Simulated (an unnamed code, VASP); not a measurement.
# One calculation of InAs, two programs

```
CELL_PARAMETERS angstrom
0.00000 3.20165 3.03925
3.03925 0.00000 3.03925
3.03925 3.20165 0.00000
ATOMIC_POSITIONS crystal
In 0.99568 0.00432 0.00432
As 0.75663 0.74337 0.74337
```

Change from the starting cell: mode 4 frozen in at -0.041 Å, strain +e along z and -e/2 along x and y +0.0350.

Alike in both runs: task single point; functional PBE; k mesh 12 × 12 × 12; occupations gaussian, width 0.15 eV; no spin polarisation.

|  | VASP | unnamed code |
| --- | --- | --- |
| version | VASP 6.6.1 | unnamed code |
| potentials or method | VASP PAW PBE potentials, release 64 (In_d, As) | scalar-relativistic, plane waves, PAW |
| plane-wave cutoff (eV) | 520 | 420 |
| valence electrons in the cell | 18 | 28 |

|  | VASP | unnamed code | unnamed code less VASP |
| --- | --- | --- | --- |
| gap on the k mesh at the Fermi level (eV) | none | none | - |
| pressure (GPa) | 0.1 | 0.1 | -0.05 |
| largest component of the traceless stress (GPa) | 1.23 | 1.23 | +0.002 |
| rms of the force components (eV/Å) | 0.252 | 0.251 | -0.0010 |

Atom by atom the forces differ by 0.001 eV/Å (rms over components). A gap of «none» marks a metal or a gap that the smearing closes. The two sets of potentials don't hold the same shells in valence.

Run times:

- unnamed code: 24 s of wall time on 1 thread of an Intel Xeon Platinum 8488C (Sapphire Rapids), started by `dft run input.yaml --threads 1 --pin off --max-ram 2048MiB --backend cpu --events-out ev --progress --plain --runs-dir out`.

Each run was timed once on a shared host, so it is rough. A time includes anything else that the run computed. The unnamed code was a development build.
